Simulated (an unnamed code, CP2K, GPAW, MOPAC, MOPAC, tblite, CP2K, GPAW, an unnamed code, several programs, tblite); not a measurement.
# MgTe: cheap methods against density-functional theory

Aim: run MgTe through methods of unlike cost and see what each gets.

Computed with MOPAC, tblite, CP2K, GPAW, the unnamed code (versions at each run) (no spin polarisation, static lattice; gaps from single points on the cell relaxed beforehand with r²SCAN, unless a step's input says otherwise).

### 1 Starting point

The structure is cubic, space group Fm-3m (No. 225). Conventional cell: a = 5.951 Å, b = 5.951 Å, c = 5.951 Å, α = 90.00°, β = 90.00°, γ = 90.00°. Mg (site symmetry m-3m) is surrounded by 6 Te at 2.98 Å. Around Te (site symmetry m-3m) lie 6 Mg at 2.98 Å.

Structure file:

```
CELL_PARAMETERS angstrom
0.00000 2.97541 2.97541
2.97541 0.00000 2.97541
2.97541 2.97541 0.00000
ATOMIC_POSITIONS crystal
Mg 0.00000 0.00000 0.00000
Te 0.50000 0.50000 0.50000
```

The structure type (database structure) is imposed and need not be the compound's stable one.

### 2 PM6 (semi-empirical, MOPAC 23.2.5)

The gap of PM6 and PM7 is a difference of Hartree-Fock-like orbital energies, with no screening; it often comes out too large, and it hangs on the parameters.

The input, run.mop:

```
PM6 1SCF GRADIENTS AUX(PRECISION=6) THREADS=1
crystal as a cluster of 2x2x2 conventional cells

Mg 5.950829 1 0.000000 1 0.000000 1
Te 8.926243 1 2.975414 1 2.975414 1
Mg 8.926243 1 2.975414 1 0.000000 1
Te 0.000000 1 5.950829 1 2.975414 1
Mg 8.926243 1 0.000000 1 2.975414 1
Te 0.000000 1 2.975414 1 5.950829 1
Mg 0.000000 1 0.000000 1 0.000000 1
Te 2.975414 1 2.975414 1 2.975414 1
Mg 2.975414 1 2.975414 1 0.000000 1
Te 5.950829 1 5.950829 1 2.975414 1
Mg 5.950829 1 5.950829 1 0.000000 1
Te 8.926243 1 8.926243 1 2.975414 1
Mg 8.926243 1 8.926243 1 0.000000 1
Te 0.000000 1 0.000000 1 2.975414 1
Mg 2.975414 1 0.000000 1 2.975414 1
Te 5.950829 1 2.975414 1 5.950829 1
Mg 5.950829 1 2.975414 1 2.975414 1
Te 8.926243 1 5.950829 1 5.950829 1
Mg 8.926243 1 5.950829 1 2.975414 1
Te 0.000000 1 8.926243 1 5.950829 1
Mg 5.950829 1 0.000000 1 5.950829 1
Te 8.926243 1 2.975414 1 8.926243 1
Mg 8.926243 1 2.975414 1 5.950829 1
Te 0.000000 1 5.950829 1 8.926243 1
Mg 8.926243 1 0.000000 1 8.926243 1
Te 0.000000 1 2.975414 1 0.000000 1
Mg 0.000000 1 5.950829 1 0.000000 1
Te 2.975414 1 8.926243 1 2.975414 1
Mg 2.975414 1 8.926243 1 0.000000 1
Te 5.950829 1 0.000000 1 2.975414 1
Mg 0.000000 1 2.975414 1 2.975414 1
Te 2.975414 1 5.950829 1 5.950829 1
Mg 2.975414 1 5.950829 1 2.975414 1
Te 5.950829 1 8.926243 1 5.950829 1
Mg 5.950829 1 8.926243 1 2.975414 1
Te 8.926243 1 0.000000 1 5.950829 1
Mg 0.000000 1 0.000000 1 5.950829 1
Te 2.975414 1 2.975414 1 8.926243 1
Mg 2.975414 1 2.975414 1 5.950829 1
Te 5.950829 1 5.950829 1 8.926243 1
Mg 5.950829 1 5.950829 1 5.950829 1
Te 8.926243 1 8.926243 1 8.926243 1
Mg 8.926243 1 8.926243 1 5.950829 1
Te 0.000000 1 0.000000 1 8.926243 1
Mg 2.975414 1 0.000000 1 8.926243 1
Te 5.950829 1 2.975414 1 0.000000 1
Mg 5.950829 1 2.975414 1 8.926243 1
Te 8.926243 1 5.950829 1 0.000000 1
Mg 8.926243 1 5.950829 1 8.926243 1
Te 0.000000 1 8.926243 1 0.000000 1
Mg 0.000000 1 8.926243 1 2.975414 1
Te 2.975414 1 0.000000 1 5.950829 1
Mg 0.000000 1 5.950829 1 5.950829 1
Te 2.975414 1 8.926243 1 8.926243 1
Mg 2.975414 1 8.926243 1 5.950829 1
Te 5.950829 1 0.000000 1 8.926243 1
Mg 0.000000 1 2.975414 1 8.926243 1
Te 2.975414 1 5.950829 1 0.000000 1
Mg 2.975414 1 5.950829 1 8.926243 1
Te 5.950829 1 8.926243 1 0.000000 1
Mg 5.950829 1 8.926243 1 8.926243 1
Te 8.926243 1 0.000000 1 0.000000 1
Mg 0.000000 1 8.926243 1 8.926243 1
Te 2.975414 1 0.000000 1 0.000000 1
Tv 11.901657 1 0.000000 1 0.000000 1
Tv 0.000000 1 11.901657 1 0.000000 1
Tv 0.000000 1 0.000000 1 11.901657 1
```

Launch:

```console
> mopac run.mop
```

Log, cut to the lines that bear on the results:

```text
[...]
           Empirical Formula: Mg32 Te32  =    64 atoms
[...]
     SCF FIELD WAS ACHIEVED
[...]
                                                       MOPAC v23.2.5 Linux
          FINAL HEAT OF FORMATION =      -6012.50947 KCAL/MOL =  -25156.33963 KJ/MOL
          H.o.F. per unit cell    =       -187.89092 KCAL, for 32 unit cells, unit cell = Mg1 Te1
          GRADIENT NORM           =       1281.23347          =       160.15418 PER ATOM
          IONIZATION POTENTIAL    =          6.142587 EV
          HOMO LUMO ENERGIES (EV) =         -6.143 -2.732
          NO. OF FILLED LEVELS    =        128
          MOLECULAR WEIGHT        =       4860.9600         POINT GROUP:  Td
          VOLUME OF UNIT CELL     =       1685.863 CUBIC ANGSTROMS
          DENSITY                 =          4.788 GRAMS/CC
                              A   =         11.902 ANGSTROMS
                              B   =         11.902 ANGSTROMS
                              C   =         11.902 ANGSTROMS
[...]
                             CARTESIAN COORDINATES
   1   Mg        5.950829000     0.000000000     0.000000000
   2   Te        8.926243000     2.975414000     2.975414000
   3   Mg        8.926243000     2.975414000     0.000000000
   4   Te        0.000000000     5.950829000     2.975414000
   5   Mg        8.926243000     0.000000000     2.975414000
   6   Te        0.000000000     2.975414000     5.950829000
   7   Mg        0.000000000     0.000000000     0.000000000
   8   Te        2.975414000     2.975414000     2.975414000
   9   Mg        2.975414000     2.975414000     0.000000000
  10   Te        5.950829000     5.950829000     2.975414000
  11   Mg        5.950829000     5.950829000     0.000000000
  12   Te        8.926243000     8.926243000     2.975414000
  13   Mg        8.926243000     8.926243000     0.000000000
[...]
              NET ATOMIC CHARGES AND DIPOLE CONTRIBUTIONS
  ATOM NO.   TYPE          CHARGE      No. of ELECS.   s-Pop       p-Pop
    1         Mg           0.973218        1.0268     0.68994     0.33684
    2         Te          -0.973977        6.9740     1.87611     5.09786
    3         Mg           0.973218        1.0268     0.68994     0.33684
    4         Te          -0.973977        6.9740     1.87611     5.09786
    5         Mg           0.973218        1.0268     0.68994     0.33684
    6         Te          -0.973977        6.9740     1.87611     5.09786
    7         Mg           0.973399        1.0266     0.69002     0.33658
    8         Te          -0.975692        6.9757     1.87604     5.09966
    9         Mg           0.973031        1.0270     0.68986     0.33711
   10         Te          -0.975692        6.9757     1.87604     5.09966
   11         Mg           0.973031        1.0270     0.68986     0.33711
   12         Te          -0.972267        6.9723     1.87619     5.09607
[...]
 * JOB ENDED NORMALLY *
[...]
```

Gap 3.41 eV. The 64 atoms of the cluster fold only a few k-points onto the zone centre, so gap and energy may not be converged in the cluster's size. The state is unphysical (a heat of formation of -94 kcal/mol an atom), so these numbers say nothing of the crystal.

### 3 GFN1-xTB (tight binding, tblite 0.8.0)

The input, run.py:

```python
import json
from ase import Atoms
from ase.build import make_supercell
from ase.units import Bohr, GPa, Hartree
from tblite.interface import Calculator

atoms = Atoms(['Mg', 'Te'],
              cell=[[-0.0, 2.975414, 2.975414], [2.975414, -0.0, 2.975414], [2.975414, 2.975414, 0.0]],
              scaled_positions=[[-0.0, 0.0, 0.0], [0.5, 0.5, 0.5]],
              pbc=True)
cluster = make_supercell(atoms, [[-2, 2, 2], [2, -2, 2], [2, 2, -2]])
calc = Calculator('GFN1-xTB', cluster.numbers, cluster.positions / Bohr, lattice=cluster.cell[:] / Bohr, periodic=cluster.pbc)
calc.set('temperature', 0.02 / Hartree)
calc.set('max-iter', 150)
res = calc.singlepoint()
levels = res.get('orbital-energies') * Hartree
nv = round(res.get('orbital-occupations').sum() / 2)
cells = len(cluster) // len(atoms)
out = {'energy_per_cell': res.get('energy') * Hartree / cells, 'homo': levels[nv - 1], 'lumo': levels[nv],
       'stress': (-res.get('virial') * Hartree / cluster.get_volume() / GPa).tolist(), 'charges': res.get('charges')[:len(atoms)].tolist(), 'electrons': 2 * nv / cells}
json.dump(out, open('results.json', 'w'))
for key, value in out.items():
    print(key, value)
```

Launch:

```console
> python run.py
```

Log:

```text
------------------------------------------------------------
  cycle        total energy    energy error   density error
------------------------------------------------------------
      1     -147.7330028131  -1.4728258E+02   7.6916656E-01
      2     -148.8801020894  -1.1470993E+00   2.8089720E-01
      3     -149.0549578525  -1.7485576E-01   1.8736552E-01
      4     -149.0678485578  -1.2890705E-02   3.3935582E-02
      5     -149.0754365787  -7.5880209E-03   2.0304865E-03
      6     -149.0753720632   6.4515523E-05   2.4225409E-03
      7     -149.0754470691  -7.5005926E-05   1.7950575E-03
      8     -149.0754669750  -1.9905864E-05   1.8458052E-04
      9     -149.0754671556  -1.8062218E-07   9.5991783E-05
     10     -149.0754672091  -5.3511087E-08   1.9901459E-05
------------------------------------------------------------

energy_per_cell -126.7671901559385
homo -9.139110256421713
lumo -9.051150186146598
stress [[-8.994361308144347, 8.524108971152189e-13, -1.326659583953805e-13], [8.524046549621903e-13, -8.99436130814453, 4.91419858662982e-13], [-1.3267753184336952e-13, 4.914145442754793e-13, -8.994361308144496]]
charges [0.1728673587323779, -0.17282773120664394]
electrons 8.0
```

Gap 0.09 eV; pressure -9.0 GPa. The 64 atoms of the cluster fold only a few k-points onto the zone centre, so gap and energy may not be converged in the cluster's size.

Further single points at scaled volumes (the reference cell, shape and fractional coordinates held; logs not shown):

```csv
volume (Å³/atom),"energy (meV/atom, from the lowest)"
23.18,0.0
24.76,52.5
26.34,131.3
27.92,227.7
29.50,335.4
```

The lowest point lies at the end of the range, so no fit is made.

### 4 PBE/DZVP (small basis, CP2K 2026.2)

A small atomic basis brings errors of its own in gap and pressure, and the grid adds noise to the pressure.

The input, run.inp:

```
&GLOBAL
 PROJECT run
 RUN_TYPE ENERGY_FORCE
 PRINT_LEVEL LOW
&END GLOBAL
&FORCE_EVAL
 METHOD QS
 STRESS_TENSOR ANALYTICAL
 &DFT
  BASIS_SET_FILE_NAME BASIS_MOLOPT
  POTENTIAL_FILE_NAME GTH_POTENTIALS
  &QS
   EXTRAPOLATION USE_GUESS
  &END QS
  &MGRID
   CUTOFF 700
   REL_CUTOFF 50
  &END MGRID
  &XC
   &XC_FUNCTIONAL PBE
   &END XC_FUNCTIONAL
  &END XC
  &KPOINTS
   SCHEME MONKHORST-PACK 5 5 5
   SYMMETRY F
   FULL_GRID F
  &END KPOINTS
  &SCF
   ADDED_MOS 8
   EPS_SCF 1e-6
   MAX_SCF 80
   &DIAGONALIZATION
   &END DIAGONALIZATION
   &MIXING
    METHOD BROYDEN_MIXING
    ALPHA 0.3
   &END MIXING
   &SMEAR
    METHOD FERMI_DIRAC
    ELECTRONIC_TEMPERATURE [K] 232
   &END SMEAR
   &PRINT
    &ITERATION_INFO
    &END ITERATION_INFO
   &END PRINT
  &END SCF
  &PRINT
   &BAND_STRUCTURE
    FILE_NAME bands.bs
    ADDED_MOS 6
    &KPOINT_SET
     UNITS B_VECTOR
     SPECIAL_POINT 0.00000000 0.00000000 0.00000000
     NPOINTS 0
    &END KPOINT_SET
    &KPOINT_SET
     UNITS B_VECTOR
     SPECIAL_POINT 0.50000000 0.00000000 0.50000000
     NPOINTS 0
    &END KPOINT_SET
    &KPOINT_SET
     UNITS B_VECTOR
     SPECIAL_POINT 0.62500000 0.25000000 0.62500000
     NPOINTS 0
    &END KPOINT_SET
    &KPOINT_SET
     UNITS B_VECTOR
     SPECIAL_POINT 0.37500000 0.37500000 0.75000000
     NPOINTS 0
    &END KPOINT_SET
    &KPOINT_SET
     UNITS B_VECTOR
     SPECIAL_POINT 0.50000000 0.50000000 0.50000000
     NPOINTS 0
    &END KPOINT_SET
    &KPOINT_SET
     UNITS B_VECTOR
     SPECIAL_POINT 0.50000000 0.25000000 0.75000000
     NPOINTS 0
    &END KPOINT_SET
    &KPOINT_SET
     UNITS B_VECTOR
     SPECIAL_POINT -0.07031200 0.00000000 0.07031300
     NPOINTS 0
    &END KPOINT_SET
    &KPOINT_SET
     UNITS B_VECTOR
     SPECIAL_POINT 0.00000000 0.50000000 0.50000000
     NPOINTS 0
    &END KPOINT_SET
    &KPOINT_SET
     UNITS B_VECTOR
     SPECIAL_POINT 0.25000000 0.00000000 0.00000000
     NPOINTS 0
    &END KPOINT_SET
    &KPOINT_SET
     UNITS B_VECTOR
     SPECIAL_POINT 0.00000000 0.25000000 0.00000000
     NPOINTS 0
    &END KPOINT_SET
    &KPOINT_SET
     UNITS B_VECTOR
     SPECIAL_POINT 0.00000000 0.00000000 0.25000000
     NPOINTS 0
    &END KPOINT_SET
    &KPOINT_SET
     UNITS B_VECTOR
     SPECIAL_POINT 0.25000000 0.25000000 0.00000000
     NPOINTS 0
    &END KPOINT_SET
    &KPOINT_SET
     UNITS B_VECTOR
     SPECIAL_POINT 0.25000000 0.00000000 0.25000000
     NPOINTS 0
    &END KPOINT_SET
    &KPOINT_SET
     UNITS B_VECTOR
     SPECIAL_POINT 0.00000000 0.25000000 0.25000000
     NPOINTS 0
    &END KPOINT_SET
    &KPOINT_SET
     UNITS B_VECTOR
     SPECIAL_POINT 0.25000000 0.25000000 0.25000000
     NPOINTS 0
    &END KPOINT_SET
   &END BAND_STRUCTURE
  &END PRINT
 &END DFT
 &SUBSYS
  &CELL
   A 4.20787133 0.00000000 0.00000000
   B 2.10393566 3.64412347 0.00000000
   C 2.10393566 1.21470782 3.43571255
  &END CELL
  &COORD
   SCALED
   Mg -0.00000000 0.00000000 0.00000000
   Te 0.50000000 0.50000000 0.50000000
  &END COORD
  &KIND Mg
   BASIS_SET DZVP-MOLOPT-SR-GTH
   POTENTIAL GTH-PBE
  &END KIND
  &KIND Te
   BASIS_SET DZVP-MOLOPT-SR-GTH
   POTENTIAL GTH-PBE
  &END KIND
 &END SUBSYS
 &PRINT
  &STRESS_TENSOR
  &END STRESS_TENSOR
  &FORCES
  &END FORCES
 &END PRINT
&END FORCE_EVAL
```

Launch:

```console
> cp2k.psmp -i run.inp
```

Log, cut to the lines that bear on the results:

```text
[...]
 CP2K| version string:                                       CP2K version 2026.2
[...]
                             - Atoms:                                          2
[...]
                             - Spherical basis functions:                     22
[...]
 Number of electrons:                                                         16
[...]
     1 NoMix/Diag. 0.30E+00     1.79192392       -71.6621946961 -7.17E+01
[...]
     9 Broy./Diag. 0.30E+00     0.00000039       -71.4998016589 -5.91E-05
  *** SCF run converged in     9 steps ***
[...]
  Overlap energy of the core charge distribution:               0.00000000000000
  Self energy of the core charge distribution:               -164.00829217110874
  Core Hamiltonian energy:                                     46.84237396291128
  Hartree energy:                                              56.12433771389762
  Exchange-correlation energy:                                -10.45822116452395
  Electronic entropic energy:                                  -0.00000000011915
  Fermi energy:                                                 0.18826881508442
  Total energy:                                               -71.49980165894293
  Total energy (extrapolated to T->0):                        -71.49980165888336
[...]
 ENERGY| Total FORCE_EVAL ( QS ) energy [hartree]            -71.499807412997924
 FORCES| Atomic forces [hartree/bohr]
 FORCES|   Atom     x               y               z               |f|
 FORCES|      1 -4.58680551E-14 -4.12075883E-14  3.10293451E-14   6.90272705E-14
 FORCES|      2 -5.19117669E-15  2.31930175E-15 -2.66376307E-15   6.27878251E-15
 FORCES| Sum    -5.10592318E-14 -3.88882865E-14  2.83655820E-14
 FORCES| Total atomic force                                       7.01708645E-14
 STRESS| Analytical stress tensor [bar]
 STRESS|                        x                   y                   z
 STRESS|      x        2.62566116066E+04   1.72183836470E+03   1.21752353237E+03
 STRESS|      y        1.72183836470E+03   2.42683895393E+04   7.02940641216E+02
 STRESS|      z        1.21752353237E+03   7.02940641216E+02   2.37715803519E+04
 STRESS| 1/3 Trace                                             2.47655271659E+04
 STRESS| Determinant                                           1.50309083524E+13
[...]
```

Gap 0.25 eV; pressure 2.5 GPa.

Further single points at scaled volumes (the reference cell, shape and fractional coordinates held; logs not shown):

```csv
volume (Å³/atom),"energy (meV/atom, from the lowest)"
23.18,138.2
24.76,52.1
26.34,9.9
27.92,0.0
29.50,14.0
```

A third-order Birch-Murnaghan fit gives V₀ = 27.71 Å³ an atom and B₀ = 44 GPa, with shape and fractional coordinates held.

### 5 PBE/single-zeta (small basis, GPAW 26.7.0)

The input, run.py:

```python
import json
from ase import Atoms
from gpaw import GPAW, PW, FermiDirac

atoms = Atoms(['Mg', 'Te'],
              cell=[[-0.0, 2.975414, 2.975414], [2.975414, -0.0, 2.975414], [2.975414, 2.975414, 0.0]],
              scaled_positions=[[-0.0, 0.0, 0.0], [0.5, 0.5, 0.5]],
              pbc=True)
calc = GPAW(mode='lcao', basis='sz(dzp)', h=0.2, xc='PBE', kpts={'size': (6, 6, 6), 'gamma': True},
            occupations=FermiDirac(0.02), maxiter=100, legacy_gpaw=True, txt='gpaw.txt')
atoms.calc = calc
res = {'energy': atoms.get_potential_energy(force_consistent=True)}
res['electrons'] = calc.get_number_of_electrons()
res['k'] = calc.get_ibz_k_points().tolist()
res['levels'] = [calc.get_eigenvalues(kpt=i).tolist() for i in range(len(res['k']))]
points = [[0.0, 0.0, 0.0], [0.5, 0.0, 0.5], [0.625, 0.25, 0.625], [0.375, 0.375, 0.75], [0.5, 0.5, 0.5], [0.5, 0.25, 0.75], [-0.070312, 0.0, 0.070313], [0.0, 0.5, 0.5]]
bands = calc.fixed_density(kpts=points, symmetry='off', txt='bands.txt')
res['points'] = [bands.get_eigenvalues(kpt=i).tolist() for i in range(len(points))]
json.dump(res, open('results.json', 'w'))
print('free energy (eV):', round(res['energy'], 5))
```

Launch:

```console
> python run.py
```

Log, cut to the lines that bear on the results:

```text
[...]
    cutoffs:
[...]
  Total Charge: 0.000000
[...]
Number of atoms: 2
[...]
Number of bands in calculation: 12
Number of valence electrons: 16
[...]
iter:   1    -5.569674        c
[...]
iter:   7    -5.480485c       c -4.42c
Converged after 7 iterations.
Dipole moment: (-0.990064, -0.990064, -0.990064) |e|*Ang
Energy contributions relative to reference atoms: (reference = -190240.328323)
Kinetic:        +15.905420
Potential:      -13.518890
External:        +0.000000
XC:              -7.944879
Entropy (-ST):   -0.000000
Local:           +0.077864
SIC:             +0.000000
--------------------------
Free energy:     -5.480485
Extrapolated:    -5.480485
[...]
 Kpt  Band  Eigenvalues  Occupancy
  0     6      4.94728    2.00000
  0     7      4.94728    2.00000
  0     8      7.02895    0.00000
  0     9     13.55200    0.00000
  1     6      4.36725    2.00000
  1     7      4.36745    2.00000
  1     8      8.85438    0.00000
  1     9     10.70879    0.00000
Fermi level: 5.22096
Gap: 0.516 eV
Transition (v -> c):
  (s=0, k=0, n=7, [0.00, 0.00, 0.00]) -> (s=0, k=12, n=8, [0.50, 0.50, 0.00])
Direct/indirect transitions are different
Direct gap: 2.082 eV
Transition at: (s=0, k=0, n=7, [0.00, 0.00, 0.00])
free energy (eV): -5.48048
```

Run time: 8.5 s. Hardware: 1 thread of AMD EPYC 7R43 (Zen 3), shared host; peak memory 0.14 GiB.

Gap 0.48 eV.

[end of part 1 of 2]
